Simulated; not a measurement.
GdZn:

```
CELL_PARAMETERS angstrom
3.61800 0.00000 0.00000
0.00000 3.61800 0.00000
0.00000 0.00000 3.61800
ATOMIC_POSITIONS crystal
Gd 0.00000 0.00000 0.00000
Zn 0.50000 0.50000 0.50000
```

Base run:

| Item | Value |
| --- | --- |
| Program | unnamed code |
| Functional | PBEsol |
| Potentials or basis | built-in PAW |
| Cutoff | 420 eV (not typed: the program's choice for these potentials) |
| k mesh | 6 × 6 × 6 |
| Occupations | fermi-dirac, width 0.05 eV |
| Spin | collinear spin, ferromagnetic start |
| Starting moments | [3.5, 0.0] μB |
| Fixed moment | 3.5 μB |

Its results: pressure 2.1 GPa; site moments Gd +5.40; Zn -0.60 μB.

Task: After a change of settings the same cell gave: pressure 4.4 GPa; site moments Gd +8.09; Zn +0.77 μB. Which change was it?
A. fixed moment from 3.5 μB to 7 μB; moments at the start from [3.5, 0.0] to [7.0, 0.0]
B. fixed moment from 3.5 μB to 1.8 μB; moments at the start from [3.5, 0.0] to [1.8, 0.0]
C. fixed moment from 3.5 μB to 10.5 μB; moments at the start from [3.5, 0.0] to [10.5, 0.0]
D. fixed moment from 3.5 μB to 14 μB; moments at the start from [3.5, 0.0] to [14.0, 0.0]

Result: C.

Caveats: the total moment is fixed, so each spin has its own Fermi level; the PAW data sets come from PBE, with cores solved anew for the run's functional, which leaves a small shift of forces and pressure; the thresholds are loose for stress.

Time and hardware: 7 timed runs behind this (PBEsol single point; inputs of 2 atoms) took 2.4 to 6.2 s of wall time each (median 2.8 s), on 2 threads of Arm Neoverse V1. Launch command: `dft run input.yaml --threads 2 --pin off --max-ram 5632MiB --backend cpu --events-out ev --progress --plain --runs-dir out`. The hosts were shared, so the times are rough. The program was a development build.
